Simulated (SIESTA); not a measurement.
Runs of SIESTA 5.4.2 on BiClO. It takes space group P4/nmm (No. 129, tetragonal). Conventional cell: a = 3.886 Å, b = 3.886 Å, c = 7.349 Å, α = 90.00°, β = 90.00°, γ = 90.00°. Bi (site symmetry 4mm) has 4 O at 2.31 Å as nearest neighbours. Around Cl (site symmetry 4mm) lie 5 Bi at 3.06 to 3.50 Å and 4 O at 3.24 Å and 4 Cl at 3.50 Å. O (site symmetry -4m2) is surrounded by 4 Bi at 2.31 Å. 

```csv
task,level,potentials or basis,cell,gap on the mesh (eV),pressure (GPa),largest force (eV/Å)
single point,PBEsol,"PseudoDojo 0.4 standard (PBEsol files), DZP (energy shift 0.003 Ry; two zetas on semicore shells)",as given,(a),2.5,0.71
band structure,BLYP,"PseudoDojo 0.4 standard (PBE files), DZP (energy shift 0.003 Ry; two zetas on semicore shells)",as given,2.59,11.6,(b)
single point,PBEsol,"PseudoDojo 0.4 standard (PBEsol files), DZP (energy shift 0.003 Ry; two zetas on semicore shells)","atoms moved at random, drawn with an rms of 0.05 Å",2.36,2.9,0.92
band structure,AM05,"PseudoDojo 0.4 standard (PBEsol files), DZP (energy shift 0.003 Ry; two zetas on semicore shells)",as given,2.47,3.2,(c)
```

Alike in all rows: no spin polarisation; k mesh 7 × 7 × 4; smearing fermi-dirac 0.05 eV; grid cutoff 800 Ry; energy shift 0.003 Ry.

Question: Fill in the values left out.

Answer: (a) 2.43; (b) 1.22; (c) 0.65.

Caveats: spin-orbit coupling is left out, which as a rule narrows the gap of such compounds by several tenths of an eV; the basis of atomic orbitals isn't converged, which shifts pressures, moduli and gaps; an odd mesh through Γ misses points on the zone boundary, where band edges often lie (some runs); the potentials were made for another functional, which shifts forces and pressure (some runs).

A k mesh can miss the band edges, and the runs leave out spin-orbit coupling on Bi.

Wall times with 6 atoms in the input: BLYP band structure, 88 s on one thread of Intel Xeon 6975P-C (Granite Rapids); AM05 band structure, 2.2 min on one thread of Intel Xeon 6975P-C (Granite Rapids); PBEsol single point (2 runs), 5.3 min each on one thread of Intel Xeon at 2.5 GHz (Skylake/Cascade Lake). Launch command of the longest: `siesta BiClO.fdf > BiClO.out 2>&1`. This isn't a like-for-like benchmark. The hosts were shared, so the times are rough.
